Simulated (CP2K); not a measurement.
## NiH2O2 under changes of volume

One of the cells (7.800 Å³/atom); the others are scaled copies at fixed shape and fractional positions:

```xyz
5
Lattice="3.1268 0.0000 0.0000 -1.5634 2.7079 0.0000 0.0000 0.0000 4.6060" Properties=species:S:1:pos:R:3 pbc="T T T"
Ni    0.0000    0.0000    0.0000
O     1.5634    0.9026    3.6143
O     0.0000    1.8053    0.9917
H     1.5634    0.9026    2.5163
H     0.0000    1.8053    2.0897
```

```yaml
Program: CP2K 2026.2
Functional: PBEsol
Potentials_or_basis: GTH_POTENTIALS Ni GTH-PBE-q18; POTENTIAL_UZH O GTH-PBE-q6, H GTH-PBE-q1; TZVP-MOLOPT-SR-GTH, TZVP-MOLOPT-PBE-GTH basis
Density_cutoff: 8163 eV
k_mesh: 10 × 10 × 6
Occupations: fermi-dirac, width 0.05 eV
Spin: collinear spin, ferromagnetic start
Starting_moments: "[1.0, 0.0, 0.0, 0.0, 0.0] μB"
```

| volume (Å³/atom) | energy over the lowest point (meV/atom) | pressure (GPa) | largest force (eV/Å) |
| --- | --- | --- | --- |
| 7.332 | 0.00 | -2.9 | 3.280 |
| 7.488 | 4.41 | -6.1 | 3.261 |
| 7.644 | 11.82 | -9.0 | 3.245 |
| 7.800 | ? | ? | ? |
| 7.956 | 34.71 | -14.0 | 3.332 |
| 8.112 | 49.40 | -16.1 | 3.460 |
| 8.268 | 66.00 | -18.0 | 3.580 |

Q: What does the run at 7.800 Å³/atom give?

A: Energy over the lowest point 22.15 meV/atom; pressure -11.7 GPa; largest force 3.231 eV/Å.

Worked out: A Birch-Murnaghan fit of order 3 (a polynomial in V^(-2/3)) to the other rows has its minimum at 7.22 Å³/atom, just outside them, with B0 = V·E''(V) = 184 GPa and B' = 4.9 at fixed shape and positions, which overstates the stiffness. It gives 22.07 meV/atom at 7.800 Å³/atom, against the run's 22.15, and -dE/dV = -11.8 GPa, against -11.7.

Energies are extrapolated to zero smearing.

Caveats: the potentials were made for another functional, which shifts forces and pressure; the basis of atomic orbitals isn't converged, which shifts pressures, moduli and gaps; a cell with one magnetic atom can't hold antiferromagnetic order, which such compounds often take.

Run times: 7 timed runs behind this (PBEsol single point; inputs of 5 atoms) needed 55 to 96 s of wall time each (median 62 s), on 4 MPI ranks of Arm Neoverse V2. Launch command: `OMP_NUM_THREADS=1 mpirun -n 4 cp2k.psmp -i nih2o2_eos.inp -o nih2o2_eos.out`. The hosts were shared with other jobs.
